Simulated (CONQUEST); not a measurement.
# BP under changes of volume

One of the cells (11.682 Å³/atom); the others are scaled copies at fixed shape and fractional positions:

```xyz
4
Lattice="3.2089 0.0000 0.0000 0.0000 3.2089 0.0000 0.0000 0.0000 4.5380" Properties=species:S:1:pos:R:3 pbc="T T T"
P     0.0000    1.6044    1.1345
P     1.6044    0.0000    3.4035
B     0.0000    0.0000    0.0000
B     1.6044    1.6044    2.2690
```

```yaml
Program: CONQUEST 1.3
Functional: PBE
Potentials_or_basis: PseudoDojo NC PBE, SZP, grid of 32 × 32 × 48 points
k_mesh: 8 × 8 × 6
Occupations: fermi-dirac, width 0.05 eV
Spin: no spin polarisation
```

```csv
volume (Å³/atom),energy over the lowest point (meV/atom),pressure (GPa),gap on the mesh (eV)
10.981,97.15,23.4,1.39
11.214,?,?,?
11.448,42.26,14.5,1.43
11.682,23.88,10.8,1.46
11.915,10.98,7.1,1.48
12.149,3.21,3.7,1.50
12.383,0.00,0.8,1.52
```

Problem. What does the run at 11.214 Å³/atom give?

Solution. Energy over the lowest point 66.43 meV/atom; pressure 18.7 GPa; gap on the mesh 1.41 eV.

Worked out: A Birch-Murnaghan fit of order 3 (a polynomial in V^(-2/3)) to the other rows has its minimum at 12.43 Å³/atom, just outside them, with B0 = V·E''(V) = 155 GPa and B' = 3.1. It gives 66.57 meV/atom at 11.214 Å³/atom, against the run's 66.43, and -dE/dV = 18.8 GPa, against 18.7. A straight line through the other rows of the gap, of slope 1.1 eV per unit of ln V, gives 1.41 eV, against the run's 1.41.

Energies are extrapolated to zero smearing.

Caveats: the atomic basis is small; the basis of atomic orbitals isn't converged, which shifts pressures, moduli and gaps; the run breaks the cell's symmetry a little (some runs).

A mesh can miss the band edges.

Time and hardware: 7 timed runs behind this (PBE equation of state) took 26 to 28 s of wall time each (median 26 s), on one thread of Intel Xeon Platinum 8488C (Sapphire Rapids). Launch command: `Conquest`. The hosts were shared with other jobs, which can slow a run.
